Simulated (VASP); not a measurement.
# TePt (R-3m) in VASP: notebook, part 7 of 7

VASP 6.6.1. The steps go on from the part before.

## Step 99: Equation of state, LDA, 23.33 Å³/atom

File INCAR:

```
PREC = Accurate ; ENCUT = 460
EDIFF = 1E-7 ; ISMEAR = -5
SIGMA = 0.05 ; LREAL = False
LASPH = True ; NELM = 100
ALGO = Normal ; ISIF = 2
LWAVE = False ; LCHARG = False
GGA = CA ; ADDGRID = False
```

File KPOINTS:

```
Automatic mesh
0
Gamma
  8 8 8
```

File POSCAR:

```
TePt
1.0
    2.0011868688      1.1553857774      6.7269885947
   -2.0011868688      1.1553857774      6.7269885947
    0.0000000000     -2.3107715549      6.7269885947
Pt Te
2 2
Direct
    0.1296666667      0.1296666667      0.1296666667
    0.8703333333      0.8703333333      0.8703333333
    0.4020000000      0.4020000000      0.4020000000
    0.5980000000      0.5980000000      0.5980000000
```

Potentials or basis: VASP PAW LDA potentials, release 64 (Pt, Te).

Command:

```bash
cat potpaw_LDA.64/Pt/POTCAR potpaw_LDA.64/Te/POTCAR > POTCAR
mpirun -np 1 vasp_std > vasp.out
```

It took 2.3 min on 1 thread of Intel Xeon 6975P-C (Granite Rapids), shared host; peak memory 0.31 GiB.

The run converged, but some of its settings lie outside the range that counts as converged, so its numbers aren't taken as properties of the crystal.

Results:

```
Free energy            : -23.9316 eV
Pressure               : -6.1 GPa
Largest force          : 0.423 eV/Å
Band gap on the k mesh : none (metal or under the smearing width)
```

Caveat: tetrahedron occupations give inexact forces and stress in metals.

## Step 100: Equation of state, LDA, 21.97 Å³/atom

File INCAR:

```
PREC = Accurate ; ENCUT = 900
EDIFF = 1E-7 ; ISMEAR = 0
SIGMA = 0.05 ; LREAL = False
LASPH = True ; NELM = 100
ALGO = Normal ; ISIF = 2
LWAVE = False ; LCHARG = False
GGA = CA ; ADDGRID = False
```

File KPOINTS:

```
Automatic mesh
0
Gamma
  6 6 6
```

File POSCAR:

```
TePt
1.0
    1.9615489382      1.1325008075      6.5937457119
   -1.9615489382      1.1325008075      6.5937457119
    0.0000000000     -2.2650016150      6.5937457119
Pt Te
2 2
Direct
    0.1296666667      0.1296666667      0.1296666667
    0.8703333333      0.8703333333      0.8703333333
    0.4020000000      0.4020000000      0.4020000000
    0.5980000000      0.5980000000      0.5980000000
```

Command:

```bash
cat potpaw_LDA.64/Pt/POTCAR potpaw_LDA.64/Te/POTCAR > POTCAR
mpirun -np 1 vasp_std > vasp.out
```

Wall time 3.4 min (1 thread of Intel Xeon 6975P-C (Granite Rapids), shared host); peak memory 0.58 GiB.

These settings aren't checked as converged: the numbers below hold their error.

Results:

```
Free energy            : -24.0096 eV
Pressure               : 1.6 GPa
Largest force          : 0.268 eV/Å
Band gap on the k mesh : none (metal or under the smearing width)
```

## Step 101: Equation of state, LDA, 23.33 Å³/atom

INCAR is that of step 100.

KPOINTS is that of step 100.

File POSCAR:

```
TePt
1.0
    2.0011868688      1.1553857774      6.7269885947
   -2.0011868688      1.1553857774      6.7269885947
    0.0000000000     -2.3107715549      6.7269885947
Pt Te
2 2
Direct
    0.1296666667      0.1296666667      0.1296666667
    0.8703333333      0.8703333333      0.8703333333
    0.4020000000      0.4020000000      0.4020000000
    0.5980000000      0.5980000000      0.5980000000
```

Command:

```bash
cat potpaw_LDA.64/Pt/POTCAR potpaw_LDA.64/Te/POTCAR > POTCAR
mpirun -np 1 vasp_std > vasp.out
```

Wall time 3.4 min (1 thread of Intel Xeon 6975P-C (Granite Rapids), shared host); peak memory 0.56 GiB.

These settings aren't checked as converged: the numbers below hold their error.

What came out:

* Free energy: -23.9271 eV
* Pressure: -6.0 GPa
* Largest force: 0.444 eV/Å
* Band gap on the k mesh: none (metal or under the smearing width)

## Step 102: Equation of state, LDA, 21.97 Å³/atom

Changes to INCAR since step 101:

```diff
@@ -1,2 +1,2 @@
-PREC = Accurate ; ENCUT = 900
+PREC = Low ; ENCUT = 520
 EDIFF = 1E-7 ; ISMEAR = 0
```

File KPOINTS:

```
Automatic mesh
0
Gamma
  8 8 8
```

File POSCAR:

```
TePt
1.0
    1.9615489382      1.1325008075      6.5937457119
   -1.9615489382      1.1325008075      6.5937457119
    0.0000000000     -2.2650016150      6.5937457119
Pt Te
2 2
Direct
    0.1296666667      0.1296666667      0.1296666667
    0.8703333333      0.8703333333      0.8703333333
    0.4020000000      0.4020000000      0.4020000000
    0.5980000000      0.5980000000      0.5980000000
```

Potentials or basis: VASP PAW LDA potentials, release 64 (Pt, Te).

Command:

```bash
cat potpaw_LDA.64/Pt/POTCAR potpaw_LDA.64/Te/POTCAR > POTCAR
mpirun -np 1 vasp_std > vasp.out
```

Wall time 56 s (1 thread of Intel Xeon 6975P-C (Granite Rapids), shared host); peak memory 0.22 GiB.

The run converged, but some of its settings lie outside the range that counts as converged, so its numbers aren't taken as properties of the crystal.

What came out:

* Free energy: -24.0168 eV
* Pressure: 1.5 GPa
* Largest force: 0.313 eV/Å
* Band gap on the k mesh: none (metal or under the smearing width)

## Step 103: Equation of state, LDA, 23.33 Å³/atom

INCAR is that of step 102.

KPOINTS is that of step 102.

File POSCAR:

```
TePt
1.0
    2.0011868688      1.1553857774      6.7269885947
   -2.0011868688      1.1553857774      6.7269885947
    0.0000000000     -2.3107715549      6.7269885947
Pt Te
2 2
Direct
    0.1296666667      0.1296666667      0.1296666667
    0.8703333333      0.8703333333      0.8703333333
    0.4020000000      0.4020000000      0.4020000000
    0.5980000000      0.5980000000      0.5980000000
```

Command:

```bash
cat potpaw_LDA.64/Pt/POTCAR potpaw_LDA.64/Te/POTCAR > POTCAR
mpirun -np 1 vasp_std > vasp.out
```

Run time: 52 s. Hardware: 1 thread of Intel Xeon 6975P-C (Granite Rapids), shared host; peak memory 0.23 GiB.

The run converged, but some of its settings lie outside the range that counts as converged, so its numbers aren't taken as properties of the crystal.

Results:

```
Free energy            : -23.9313 eV
Pressure               : -6.1 GPa
Largest force          : 0.412 eV/Å
Band gap on the k mesh : none (metal or under the smearing width)
```

## Step 104: Equation of state, LDA, 21.97 Å³/atom

Changes to INCAR since step 103:

```diff
@@ -1,2 +1,2 @@
-PREC = Low ; ENCUT = 520
+PREC = Normal ; ENCUT = 520
 EDIFF = 1E-7 ; ISMEAR = 0
```

KPOINTS is that of step 103.

File POSCAR:

```
TePt
1.0
    1.9615489382      1.1325008075      6.5937457119
   -1.9615489382      1.1325008075      6.5937457119
    0.0000000000     -2.2650016150      6.5937457119
Pt Te
2 2
Direct
    0.1296666667      0.1296666667      0.1296666667
    0.8703333333      0.8703333333      0.8703333333
    0.4020000000      0.4020000000      0.4020000000
    0.5980000000      0.5980000000      0.5980000000
```

Command:

```bash
cat potpaw_LDA.64/Pt/POTCAR potpaw_LDA.64/Te/POTCAR > POTCAR
mpirun -np 1 vasp_std > vasp.out
```

Wall time 50 s (1 thread of Intel Xeon 6975P-C (Granite Rapids), shared host); peak memory 0.26 GiB.

These settings aren't checked as converged: the numbers below hold their error.

What came out:

```
Free energy            : -24.0164 eV
Pressure               : 1.5 GPa
Largest force          : 0.314 eV/Å
Band gap on the k mesh : none (metal or under the smearing width)
```

## Step 105: Equation of state, LDA, 23.33 Å³/atom

INCAR is that of step 104.

KPOINTS is that of step 104.

File POSCAR:

```
TePt
1.0
    2.0011868688      1.1553857774      6.7269885947
   -2.0011868688      1.1553857774      6.7269885947
    0.0000000000     -2.3107715549      6.7269885947
Pt Te
2 2
Direct
    0.1296666667      0.1296666667      0.1296666667
    0.8703333333      0.8703333333      0.8703333333
    0.4020000000      0.4020000000      0.4020000000
    0.5980000000      0.5980000000      0.5980000000
```

Potentials or basis: VASP PAW LDA potentials, release 64 (Pt, Te).

Command:

```bash
cat potpaw_LDA.64/Pt/POTCAR potpaw_LDA.64/Te/POTCAR > POTCAR
mpirun -np 1 vasp_std > vasp.out
```

It took 54 s on 1 thread of Intel Xeon 6975P-C (Granite Rapids), shared host; peak memory 0.27 GiB.

These settings aren't checked as converged: the numbers below hold their error.

Results:

- Free energy: -23.9308 eV
- Pressure: -6.2 GPa
- Largest force: 0.412 eV/Å
- Band gap on the k mesh: none (metal or under the smearing width)

## Step 106: Equation of state, LDA, 21.97 Å³/atom

File INCAR:

```
PREC = Accurate ; ENCUT = 520
EDIFF = 1E-7 ; ISMEAR = 0
SIGMA = 0.05 ; LREAL = Auto
LASPH = True ; NELM = 100
ALGO = Normal ; ISIF = 2
LWAVE = False ; LCHARG = False
GGA = CA ; ADDGRID = False
```

KPOINTS is that of step 105.

File POSCAR:

```
TePt
1.0
    1.9615489382      1.1325008075      6.5937457119
   -1.9615489382      1.1325008075      6.5937457119
    0.0000000000     -2.2650016150      6.5937457119
Pt Te
2 2
Direct
    0.1296666667      0.1296666667      0.1296666667
    0.8703333333      0.8703333333      0.8703333333
    0.4020000000      0.4020000000      0.4020000000
    0.5980000000      0.5980000000      0.5980000000
```

Command:

```bash
cat potpaw_LDA.64/Pt/POTCAR potpaw_LDA.64/Te/POTCAR > POTCAR
mpirun -np 1 vasp_std > vasp.out
```

Run time: 7.1 min. Hardware: 1 thread of Intel Xeon 6975P-C (Granite Rapids), shared host; peak memory 0.35 GiB.

The run converged, but some of its settings lie outside the range that counts as converged, so its numbers aren't taken as properties of the crystal.

What came out:

```
Free energy            : -24.0187 eV
Pressure               : 1.5 GPa
Largest force          : 0.314 eV/Å
Band gap on the k mesh : none (metal or under the smearing width)
```

## Step 107: Equation of state, LDA, 23.33 Å³/atom

INCAR is that of step 106.

KPOINTS is that of step 106.

File POSCAR:

```
TePt
1.0
    2.0011868688      1.1553857774      6.7269885947
   -2.0011868688      1.1553857774      6.7269885947
    0.0000000000     -2.3107715549      6.7269885947
Pt Te
2 2
Direct
    0.1296666667      0.1296666667      0.1296666667
    0.8703333333      0.8703333333      0.8703333333
    0.4020000000      0.4020000000      0.4020000000
    0.5980000000      0.5980000000      0.5980000000
```

Command:

```bash
cat potpaw_LDA.64/Pt/POTCAR potpaw_LDA.64/Te/POTCAR > POTCAR
mpirun -np 1 vasp_std > vasp.out
```

Wall time 6.9 min (1 thread of Intel Xeon 6975P-C (Granite Rapids), shared host); peak memory 0.33 GiB.

These settings aren't checked as converged: the numbers below hold their error.

Results:

```yaml
Free_energy: -23.9330 eV
Pressure: -6.2 GPa
Largest_force: 0.412 eV/Å
Band_gap_on_the_k_mesh: none (metal or under the smearing width)
```

## Step 108: Equation of state, LDA, 21.97 Å³/atom

File INCAR:

```
PREC = Accurate ; ENCUT = 520
EDIFF = 1E-5 ; ISMEAR = 0
SIGMA = 0.05 ; LREAL = False
LASPH = True ; NELM = 100
ALGO = Normal ; ISIF = 2
LWAVE = False ; LCHARG = False
GGA = CA ; ADDGRID = False
```

KPOINTS is that of step 107.

File POSCAR:

```
TePt
1.0
    1.9615489382      1.1325008075      6.5937457119
   -1.9615489382      1.1325008075      6.5937457119
    0.0000000000     -2.2650016150      6.5937457119
Pt Te
2 2
Direct
    0.1296666667      0.1296666667      0.1296666667
    0.8703333333      0.8703333333      0.8703333333
    0.4020000000      0.4020000000      0.4020000000
    0.5980000000      0.5980000000      0.5980000000
```

Potentials or basis: VASP PAW LDA potentials, release 64 (Pt, Te).

Command:

```bash
cat potpaw_LDA.64/Pt/POTCAR potpaw_LDA.64/Te/POTCAR > POTCAR
mpirun -np 1 vasp_std > vasp.out
```

It took 2.7 min on 1 thread of Intel Xeon 6975P-C (Granite Rapids), shared host; peak memory 0.37 GiB.

These settings aren't checked as converged: the numbers below hold their error.

Results:

* Free energy: -24.0164 eV
* Pressure: 1.5 GPa
* Largest force: 0.315 eV/Å
* Band gap on the k mesh: none (metal or under the smearing width)

## Step 109: Equation of state, LDA, 23.33 Å³/atom

INCAR is that of step 108.

KPOINTS is that of step 108.

File POSCAR:

```
TePt
1.0
    2.0011868688      1.1553857774      6.7269885947
   -2.0011868688      1.1553857774      6.7269885947
    0.0000000000     -2.3107715549      6.7269885947
Pt Te
2 2
Direct
    0.1296666667      0.1296666667      0.1296666667
    0.8703333333      0.8703333333      0.8703333333
    0.4020000000      0.4020000000      0.4020000000
    0.5980000000      0.5980000000      0.5980000000
```

Command:

```bash
cat potpaw_LDA.64/Pt/POTCAR potpaw_LDA.64/Te/POTCAR > POTCAR
mpirun -np 1 vasp_std > vasp.out
```

Run time: 2.7 min. Hardware: 1 thread of Intel Xeon 6975P-C (Granite Rapids), shared host; peak memory 0.36 GiB.

The run converged, but some of its settings lie outside the range that counts as converged, so its numbers aren't taken as properties of the crystal.

What came out:

```yaml
Free_energy: -23.9308 eV
Pressure: -6.1 GPa
Largest_force: 0.411 eV/Å
Band_gap_on_the_k_mesh: none (metal or under the smearing width)
```

## Step 110: Equation of state, LDA, 21.97 Å³/atom

File INCAR:

```
PREC = Accurate ; ENCUT = 460
EDIFF = 1E-7 ; ISMEAR = 0
SIGMA = 0.05 ; LREAL = False
LASPH = True ; NELM = 100
ALGO = Normal ; ISIF = 2
LWAVE = False ; LCHARG = False
GGA = CA ; ADDGRID = False
```

File KPOINTS:

```
Automatic mesh
0
Gamma
  10 10 10
```

File POSCAR:

```
TePt
1.0
    1.9615489382      1.1325008075      6.5937457119
   -1.9615489382      1.1325008075      6.5937457119
    0.0000000000     -2.2650016150      6.5937457119
Pt Te
2 2
Direct
    0.1296666667      0.1296666667      0.1296666667
    0.8703333333      0.8703333333      0.8703333333
    0.4020000000      0.4020000000      0.4020000000
    0.5980000000      0.5980000000      0.5980000000
```

Command:

```bash
cat potpaw_LDA.64/Pt/POTCAR potpaw_LDA.64/Te/POTCAR > POTCAR
mpirun -np 1 vasp_std > vasp.out
```

Wall time 3.7 min (1 thread of Intel Xeon 6975P-C (Granite Rapids), shared host); peak memory 0.39 GiB.

These settings aren't checked as converged: the numbers below hold their error.

Results:

```yaml
Free_energy: -24.0188 eV
Pressure: 1.6 GPa
Largest_force: 0.307 eV/Å
Band_gap_on_the_k_mesh: none (metal or under the smearing width)
```

## Step 111: Equation of state, LDA, 23.33 Å³/atom

INCAR is that of step 110.

KPOINTS is that of step 110.

File POSCAR:

```
TePt
1.0
    2.0011868688      1.1553857774      6.7269885947
   -2.0011868688      1.1553857774      6.7269885947
    0.0000000000     -2.3107715549      6.7269885947
Pt Te
2 2
Direct
    0.1296666667      0.1296666667      0.1296666667
    0.8703333333      0.8703333333      0.8703333333
    0.4020000000      0.4020000000      0.4020000000
    0.5980000000      0.5980000000      0.5980000000
```

Potentials or basis: VASP PAW LDA potentials, release 64 (Pt, Te).

Command:

```bash
cat potpaw_LDA.64/Pt/POTCAR potpaw_LDA.64/Te/POTCAR > POTCAR
mpirun -np 1 vasp_std > vasp.out
```

Run time: 3.6 min. Hardware: 1 thread of Intel Xeon 6975P-C (Granite Rapids), shared host; peak memory 0.38 GiB.

The run converged, but some of its settings lie outside the range that counts as converged, so its numbers aren't taken as properties of the crystal.

Results:

```yaml
Free_energy: -23.9349 eV
Pressure: -6.1 GPa
Largest_force: 0.415 eV/Å
Band_gap_on_the_k_mesh: none (metal or under the smearing width)
```

## Step 112: For comparison

An earlier run on the cell as given: functional PBEsol; potentials or basis VASP PAW PBE potentials, release 64 (Pt, Te); cutoff 520 eV; k mesh 8 × 8 × 8; occupations fermi-dirac, width 0.05 eV; no spin polarisation.

* Pressure: -0.5 GPa
* Largest force: 0.192 eV/Å
* Band gap on the k mesh: none (metal or under the smearing width)
